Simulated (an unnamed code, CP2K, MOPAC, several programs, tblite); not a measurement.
# Rb2MgF4 (I4/mmm) from semi-empirical methods to plane-wave DFT

A 7-atom cell of Rb2MgF4 (I4/mmm) from a materials database, relaxed with r2SCAN in the unnamed code, was computed with several methods. It is tetragonal, I4/mmm (No. 139); conventional cell a = 4.052 Å, c = 13.788 Å, 16.17 Å³ an atom. Rb has 9 F at 2.85–2.88 Å; Mg has 6 F at 1.99–2.03 Å; F has 2 Mg at 2.03 Å and 4 Rb at 2.88 Å; F has 1 Mg at 1.99 Å and 5 Rb at 2.85–2.87 Å. The values are computed, spin-unpolarised, and not measurements.

```cif
data_structure
_symmetry_space_group_name_H-M 'I4/mmm'
_symmetry_Int_Tables_number 139
_cell_length_a 4.0520
_cell_length_b 4.0520
_cell_length_c 13.7877
_cell_angle_alpha 90.000
_cell_angle_beta 90.000
_cell_angle_gamma 90.000
_cell_volume 226.38
loop_
_atom_site_label
_atom_site_type_symbol
_atom_site_symmetry_multiplicity
_atom_site_Wyckoff_symbol
_atom_site_fract_x
_atom_site_fract_y
_atom_site_fract_z
_atom_site_occupancy
Rb1 Rb 4 e 0.50000 0.50000 0.14875 1
Mg1 Mg 2 a 0.00000 0.00000 0.00000 1
F1 F 4 c 0.50000 0.00000 0.00000 1
F2 F 4 e 0.50000 0.50000 0.35543 1
```

Gaps and times are for a single point on this cell; volume and bulk modulus come from each method's own relaxation or energy curve at fixed shape, which is too stiff where a cell has free coordinates or axes. Times are rough, from shared hosts (Arm Neoverse V2), and each method has its own mesh and cell size. A double dagger marks a value from a curve with shape and coordinates held. GFN1-xTB (tblite): levels, charges or heat of formation failed a check of plausibility, so no values are given. PM6 (MOPAC), PM7 (MOPAC), GFN1-xTB (tblite) treat a cluster of cells at its zone centre, which samples few k points: where these miss a band edge, the gap comes out too large for that reason alone. Gaps from k meshes are read at a limited set of points (mesh, symmetry points, PBE's band edges), so each method's own least gap may be somewhat smaller. xTB and the PM methods were fitted mostly to molecules, and can miss a solid's gap by electronvolts. Minimal bases can be far off for gaps. d marks a direct gap, i an indirect one (no mark: not told apart), a dash a value that wasn't computed or didn't pass its checks.

```
                          method              kind  gap (eV)  own volume (Å³/atom)  bulk modulus (GPa)  atoms computed  processor time
                     PM6 (MOPAC)    semi-empirical      8.68                     –                   –              56
                     PM7 (MOPAC)    semi-empirical      2.33                     –                   –              56
               GFN1-xTB (tblite)     tight binding         –                     –                   –              56
light PBE (260 eV, its own mesh)  light plane-wave    6.55 i                     –                   –               7           2.4 s
                             PBE         semilocal    6.53 i                 17.11                 47‡               7            16 s
                          r2SCAN         semilocal    7.31 i                 16.17                 56‡               7            38 s
                  PBE/SZV (CP2K)       small basis    4.04 i                     –                   –               7
                 PBE/DZVP (CP2K)       small basis    6.49 i                17.60‡                 43‡               7
```

Against r2SCAN (7.31 eV) the nearest gap at the points sampled is that of light PBE (260 eV, its own mesh) (-0.76 eV) and the farthest that of PM7 (MOPAC) (-4.98 eV). r2SCAN is only a yardstick of convenience: semilocal gaps usually lie below measured ones, which GLLB-SC and hybrids aim to mend.

Volumes against r2SCAN's: PBE +5.8 %.

Runs without a result: GFN2-xTB (tblite) (single point), GLLB-SC (GPAW) (single point, out of time).

The runs are scalar-relativistic, without spin-orbit coupling.
